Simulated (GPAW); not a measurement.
Te2Pd (Merenskyite):

```
Te Pd
1.0
     4.03650    0.00000    0.00000
    -2.01825    3.49571    0.00000
     0.00000    0.00000    5.12620
Te Pd
2 1
Cartesian
  2.0183 1.1652 3.8446
  0.0000 2.3305 1.2815
  0.0000 0.0000 0.0000
```

| Property | Result |
| --- | --- |
| Program | GPAW 26.7.0 |
| Task | relaxation of cell and atoms |
| Functional | revPBE |
| Potentials or basis | the program's PAW data sets (release 1.2.1) made for this functional |
| Cutoff | 600 eV |
| Basis | pw |
| k mesh | 8 × 8 × 5 |
| Occupations | fermi-dirac, width 0.05 eV |
| Spin | no spin polarisation |

At the start: pressure 7.9 GPa; volume 24.11 Å³/atom.

**Question.** Where does the relaxation end?

**Answer.** Over 13 steps the energy falls by 53.3 meV/atom and the volume is 25.68 Å³/atom (+6.5 %); space group P-3m1 (No. 164, to 0.05 Å).

The path:
```csv
step,energy change (eV),largest force (eV/Å),pressure (GPa),volume (Å³)
1,0.0000,0.9766,7.86,72.33
2,-0.0551,0.7692,6.18,73.19
3,-0.1233,0.4320,3.46,74.77
4,-0.1587,0.0685,0.53,76.78
5,-0.1440,0.2425,-1.99,78.92
6,-0.1451,0.2344,-1.92,78.86
7,-0.1471,0.2184,-1.78,78.73
8,-0.1499,0.1947,-1.59,78.55
9,-0.1529,0.1639,-1.33,78.31
10,-0.1558,0.1265,-1.02,78.04
11,-0.1582,0.0835,-0.66,77.73
12,-0.1596,0.0362,-0.27,77.41
13,-0.1598,0.0189,0.18,77.04
```

Final structure:
```
CELL_PARAMETERS angstrom
4.12450 0.00000 0.00000
-2.06225 3.57193 0.00000
0.00000 0.00000 5.22954
ATOMIC_POSITIONS crystal
Te 0.66667 0.33333 0.73966
Te 0.33333 0.66667 0.26034
Pd 0.00000 0.00000 0.00000
```

Caveat: the real-space grid changes only in steps as the cell moves.

The revPBE cell relaxation behind this (3 atoms in its input) took 11 min (wall time) on one thread of Arm Neoverse V1. The host was shared with other jobs, which can slow a run.
